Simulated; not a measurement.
Two inputs for WS2 with an S vacancy

This input was run with an electronic-structure code:

```yaml
crystal:
  lattice:
    - [9.54, 0.0, 0.0]
    - [-4.77, 8.261882352, 0.0]
    - [0.0, 0.0, 12.5]
  atoms:
    - { symbol: W, position: [0.1111111111, 0.2222222222, 0.25] }
    - { symbol: W, position: [0.1111111111, 0.5555555556, 0.25] }
    - { symbol: W, position: [0.1111111111, 0.8888888889, 0.25] }
    - { symbol: W, position: [0.4444444444, 0.2222222222, 0.25] }
    - { symbol: W, position: [0.4444444444, 0.5555555556, 0.25] }
    - { symbol: W, position: [0.4444444444, 0.8888888889, 0.25] }
    - { symbol: W, position: [0.7777777778, 0.2222222222, 0.25] }
    - { symbol: W, position: [0.7777777778, 0.5555555556, 0.25] }
    - { symbol: W, position: [0.7777777778, 0.8888888889, 0.25] }
    - { symbol: W, position: [0.2222222222, 0.1111111111, 0.75] }
    - { symbol: W, position: [0.2222222222, 0.4444444444, 0.75] }
    - { symbol: W, position: [0.2222222222, 0.7777777778, 0.75] }
    - { symbol: W, position: [0.5555555556, 0.1111111111, 0.75] }
    - { symbol: W, position: [0.5555555556, 0.4444444444, 0.75] }
    - { symbol: W, position: [0.5555555556, 0.7777777778, 0.75] }
    - { symbol: W, position: [0.8888888889, 0.1111111111, 0.75] }
    - { symbol: W, position: [0.8888888889, 0.4444444444, 0.75] }
    - { symbol: W, position: [0.8888888889, 0.7777777778, 0.75] }
    - { symbol: S, position: [0.1111111111, 0.5555555556, 0.625] }
    - { symbol: S, position: [0.1111111111, 0.8888888889, 0.625] }
    - { symbol: S, position: [0.4444444444, 0.2222222222, 0.625] }
    - { symbol: S, position: [0.4444444444, 0.5555555556, 0.625] }
    - { symbol: S, position: [0.4444444444, 0.8888888889, 0.625] }
    - { symbol: S, position: [0.7777777778, 0.2222222222, 0.625] }
    - { symbol: S, position: [0.7777777778, 0.5555555556, 0.625] }
    - { symbol: S, position: [0.7777777778, 0.8888888889, 0.625] }
    - { symbol: S, position: [0.2222222222, 0.1111111111, 0.125] }
    - { symbol: S, position: [0.2222222222, 0.4444444444, 0.125] }
    - { symbol: S, position: [0.2222222222, 0.7777777778, 0.125] }
    - { symbol: S, position: [0.5555555556, 0.1111111111, 0.125] }
    - { symbol: S, position: [0.5555555556, 0.4444444444, 0.125] }
    - { symbol: S, position: [0.5555555556, 0.7777777778, 0.125] }
    - { symbol: S, position: [0.8888888889, 0.1111111111, 0.125] }
    - { symbol: S, position: [0.8888888889, 0.4444444444, 0.125] }
    - { symbol: S, position: [0.8888888889, 0.7777777778, 0.125] }
    - { symbol: S, position: [0.1111111111, 0.2222222222, 0.875] }
    - { symbol: S, position: [0.1111111111, 0.5555555556, 0.875] }
    - { symbol: S, position: [0.1111111111, 0.8888888889, 0.875] }
    - { symbol: S, position: [0.4444444444, 0.2222222222, 0.875] }
    - { symbol: S, position: [0.4444444444, 0.5555555556, 0.875] }
    - { symbol: S, position: [0.4444444444, 0.8888888889, 0.875] }
    - { symbol: S, position: [0.7777777778, 0.2222222222, 0.875] }
    - { symbol: S, position: [0.7777777778, 0.5555555556, 0.875] }
    - { symbol: S, position: [0.7777777778, 0.8888888889, 0.875] }
    - { symbol: S, position: [0.2222222222, 0.1111111111, 0.375] }
    - { symbol: S, position: [0.2222222222, 0.4444444444, 0.375] }
    - { symbol: S, position: [0.2222222222, 0.7777777778, 0.375] }
    - { symbol: S, position: [0.5555555556, 0.1111111111, 0.375] }
    - { symbol: S, position: [0.5555555556, 0.4444444444, 0.375] }
    - { symbol: S, position: [0.5555555556, 0.7777777778, 0.375] }
    - { symbol: S, position: [0.8888888889, 0.1111111111, 0.375] }
    - { symbol: S, position: [0.8888888889, 0.4444444444, 0.375] }
    - { symbol: S, position: [0.8888888889, 0.7777777778, 0.375] }
total_charge: 2
kpoints:
  mp_grid: { grid: [3, 3, 2] }
scf:
  occupations: { method: fermi_dirac, width: 0.01 }
  mixing: { algorithm: msr1, beta: 0.5, ndim: 8 }
  n_extra_bands: 1
hamiltonian:
  xc: pbe
  pseudopotentials: { kind: paw }
output:
  forces: true
  stress: true
  populations: true
  efg: { quadrupole_moments_barn: { S: -0.0694 }, contact_densities: true }
accuracy: low
```

```sh
dft run input.yaml --threads 4 --pin off --max-ram 8192MiB --backend cpu --events-out ev --progress --plain --runs-dir out
```

It converged. Of its output the block on the nuclei alone is shown, without the SCF iterations, energies, forces and stress (one atom of each set, the first 14 sets):

```
--- PAW observables at the nuclei: V_zz in 10²¹ V/m², potentials from the cell's mean, atoms counted from 1 ---
  atom   1  W  V_zz =   -15.938936   η = 0.0000   by run symmetry: allowed
            electrostatic potential = -14805.102951 V   contact ρ = 8821987.621671 e/Å³
  atom   2  W  V_zz =   -15.965265   η = 0.0053   by run symmetry: allowed
            electrostatic potential = -14805.103525 V   contact ρ = 8821987.209923 e/Å³
  atom   6  W  V_zz =   -15.812716   η = 0.0000   by run symmetry: allowed
            electrostatic potential = -14805.100182 V   contact ρ = 8821987.206805 e/Å³
  atom   8  W  V_zz =   -15.792895   η = 0.0000   by run symmetry: allowed
            electrostatic potential = -14805.100833 V   contact ρ = 8821987.056382 e/Å³
  atom  10  W  V_zz =   -22.265678   η = 0.5056   by run symmetry: allowed
            electrostatic potential = -14805.011759 V   contact ρ = 8821988.979150 e/Å³
  atom  12  W  V_zz =   -14.957092   η = 0.0926   by run symmetry: allowed
            electrostatic potential = -14805.157529 V   contact ρ = 8821982.437282 e/Å³
  atom  14  W  V_zz =   -17.225230   η = 0.0459   by run symmetry: allowed
            electrostatic potential = -14805.071682 V   contact ρ = 8821988.525303 e/Å³
  atom  19  S  V_zz =    -3.788100   η = 0.3843   by run symmetry: allowed   C_q = +6.3568 MHz
            electrostatic potential = -1637.782502 V   contact ρ = 19770.617522 e/Å³
  atom  23  S  V_zz =    -4.047229   η = 0.0000   by run symmetry: allowed   C_q = +6.7916 MHz
            electrostatic potential = -1637.825758 V   contact ρ = 19770.675173 e/Å³
  atom  25  S  V_zz =    -4.543188   η = 0.0000   by run symmetry: allowed   C_q = +7.6239 MHz
            electrostatic potential = -1637.817430 V   contact ρ = 19770.842546 e/Å³
  atom  27  S  V_zz =    -3.976858   η = 0.0017   by run symmetry: allowed   C_q = +6.6735 MHz
            electrostatic potential = -1637.786665 V   contact ρ = 19770.697812 e/Å³
  atom  29  S  V_zz =    -4.037714   η = 0.0028   by run symmetry: allowed   C_q = +6.7756 MHz
            electrostatic potential = -1637.791176 V   contact ρ = 19770.677090 e/Å³
  atom  31  S  V_zz =    -3.983483   η = 0.0065   by run symmetry: allowed   C_q = +6.6846 MHz
            electrostatic potential = -1637.787793 V   contact ρ = 19770.669783 e/Å³
  atom  36  S  V_zz =    -3.081710   η = 0.0000   by run symmetry: allowed   C_q = +5.1714 MHz
            electrostatic potential = -1637.837620 V   contact ρ = 19770.703866 e/Å³
```

Question: Can these gradients be trusted, and how do they compare with a run on standard settings?

Answer: They agree with the standard run. Against the standard input the change is `scf.mixing.algorithm`: not typed → msr1; `scf.mixing.beta`: not typed → 0.5; `scf.mixing.ndim`: not typed → 8; `accuracy`: not typed → low; `scf.n_extra_bands`: not typed → 1. A site carries the number of its first atom; V_zz in 10²¹ V/m².

| site | atom | V_zz standard | η standard | V_zz here | η here |
| --- | --- | --- | --- | --- | --- |
| W1 | 1 | -15.94 | 0.00 | -15.94 | 0.00 |
| W2 | 2 | -15.97 | 0.01 | -15.97 | 0.01 |
| W6 | 6 | -15.81 | 0.00 | -15.81 | 0.00 |
| W8 | 8 | -15.79 | 0.00 | -15.79 | 0.00 |
| W10 | 10 | -22.3 | 0.51 | -22.3 | 0.51 |
| W12 | 12 | -14.96 | 0.09 | -14.96 | 0.09 |
| W14 | 14 | -17.22 | 0.05 | -17.23 | 0.05 |
| S19 | 19 | -3.79 | 0.38 | -3.79 | 0.38 |
| S23 | 23 | -4.05 | 0.00 | -4.05 | 0.00 |
| S31 | 31 | -3.98 | 0.01 | -3.98 | 0.01 |
| S36 | 36 | -3.08 | 0.00 | -3.08 | 0.00 |
| S37 | 37 | -4.62 | 0.55 | -4.62 | 0.55 |

No V_zz moves by more than 0.01. The table leaves out 8 of the 20 sites, with |V_zz| up to 4.58; their tensors move by 0.01 at most along any direction. The statements above cover all sites. SCF iterations: 12 and 12. In the changed run the accuracy preset is low, yet the gradients stay close to the reference.

On the reference run: The run isn't spin-polarised, and a state with spin may lie lower. The defect repeats with the cell of 53 atoms, so it feels its images: sites between two images don't show the values beside a lone defect, and zeros or small values of η there can come from the images' arrangement. S and W carry a gradient in the pure host already, so the values there aren't the defect's effect alone. A uniform background compensates the cell's charge. The defect cell has no gap above 0.1 eV on its mesh, so the values can hang on the smearing and the k-mesh. Without spin–orbit coupling the gradients at and beside W can be off by some per cent, at some sites by more. The neighbours have not yet relaxed around the defect (largest force 0.82 eV/Å), so a real crystal will differ.

Timing: of two timed runs behind this (inputs of 53 atoms), the shorter needed 93 s of wall time and the longer 1.8 min, on 4 threads of Arm Neoverse V1. The machines were shared, and the program was a development build.
